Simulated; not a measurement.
Runs of the program on CrB2. The structure is hexagonal, space group P6/mmm (No. 191). Conventional cell: a = 2.970 Å, b = 2.970 Å, c = 3.070 Å, α = 90.00°, β = 90.00°, γ = 120.00°. Around Cr (site symmetry 6/mmm) lie 12 B at 2.30 Å. B (site symmetry -6m2) is surrounded by 3 B at 1.71 Å.

| task | level | cell | k mesh | cutoff (eV) | points for each segment of the path | mesh quality | gap on the mesh (eV) | pressure (GPa) | moment (μB) |
| --- | --- | --- | --- | --- | --- | --- | --- | --- | --- |
| relaxation of cell and atoms | BLYP | relaxed | 10 × 10 × 9 | 420 | - | not flagged | none | 0.0 | 1.34 |
| band structure | r2SCAN | as given | 10 × 10 × 9 | 500 | 14 | not flagged | none | 1.4 | 2.02 |
| band structure | HSE03 | as given | 5 × 5 × 5 | 420 | 4 | coarse | none | (b) | 2.15 |
| band structure | HSEsol | as given | 5 × 5 × 5 | 420 | 4 | coarse | none | -3.6 | 2.16 |
| band structure | BLYP | as given | 10 × 10 × 9 | 420 | 14 | not flagged | none | (a) | 1.28 |

Alike in all rows: potentials or basis built-in PAW; spin collinear, ferromagnetic start; smearing fermi-dirac 0.05 eV.

Q: Estimate the missing entries.

A: (a) 3.9; (b) 1.3.

Caveats: some runs use coarse meshes; a cell with one magnetic atom can't hold antiferromagnetic order, which such compounds often take; the PAW data sets come from PBE, with cores solved anew for the run's functional, which leaves a small shift of forces and pressure; the magnetic or orbital state may not be the lowest (some runs); the thresholds are loose for stress (some runs); the plane-wave basis is chosen anew once the cell has moved, so the energies of steps on either side of that aren't comparable (some runs).

A gap of «none» marks a metal or a gap under the smearing width.

Runs at the PBE level aren't shown here.

Wall-clock times with 3 atoms in the input: BLYP band structure, 3.4 s; r2SCAN band structure, 6.2 s; BLYP cell relaxation, 9.6 s; HSEsol band structure, 1.7 min; HSE03 band structure, 1.9 min. They ran on 2 threads of Intel Xeon Platinum 8488C (Sapphire Rapids). Launch command: `dft run input.yaml --threads 2 --pin off --max-ram 5632MiB --backend cpu --events-out ev --progress --plain --runs-dir out`. The times give a sense of scale, and aren't a controlled comparison. The hosts were shared, and the program was a development build.
